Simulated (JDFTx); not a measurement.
## CsAu under changes of volume

One of the cells (38.600 Å³/atom); the others are scaled copies at fixed shape and fractional positions:

```
Au Cs
1.0
     4.25800    0.00000    0.00000
     0.00000    4.25800    0.00000
     0.00000    0.00000    4.25800
Au Cs
1 1
Cartesian
  0.0000 0.0000 0.0000
  2.1290 2.1290 2.1290
```

* Program: JDFTx 1.7.0 (patched build)
* Functional: r2SCAN
* Potentials or basis: SG15-PBE-1.2 with smoothed tails
* Cutoff: 1088 eV
* Density cutoff: 8708 eV
* k mesh: 3 × 3 × 3
* Occupations: fermi-dirac, width 0.05 eV
* Spin: no spin polarisation

```csv
volume (Å³/atom),energy over the lowest point (meV/atom),pressure (GPa),gap on the mesh (eV)
36.284,4.96,0.9,3.65
37.056,1.65,0.5,3.62
37.828,0.06,0.2,3.58
38.600,0.00,-0.1,3.56
39.372,1.29,-0.4,3.53
40.144,?,?,?
40.916,7.34,-0.8,3.48
```

**Question.** What does the run at 40.144 Å³/atom give?

**Answer.** Energy over the lowest point 3.79 meV/atom; pressure -0.6 GPa; gap on the mesh 3.50 eV.

Worked out: A Birch-Murnaghan fit of order 3 (a polynomial in V^(-2/3)) to the other rows has its minimum at 38.24 Å³/atom with B0 = V·E''(V) = 14.7 GPa and B' = 4.9. It gives 3.78 meV/atom at 40.144 Å³/atom, against the run's 3.79, and -dE/dV = -0.6 GPa, against -0.6. A straight line through the other rows of the gap, of slope -1.41 eV per unit of ln V, gives 3.50 eV, against the run's 3.50.

Energies are extrapolated to zero smearing.

Caveats: all runs use coarse meshes; the potentials were made for another functional, which shifts forces and pressure; spin-orbit coupling is left out, which moves the levels of the heavy elements; an odd mesh through Γ misses points on the zone boundary, where band edges often lie.

Run times: 5 of the runs behind this (r2SCAN equation of state; inputs of 2 atoms) needed 3.5 to 6.1 min of wall time each (median 4.2 min), on one thread of AMD EPYC 7R43 (Zen 3). Launch command: `jdftx -c 1 -i CsAu.in -o CsAu.out`. The hosts were shared with other jobs, which can slow a run.
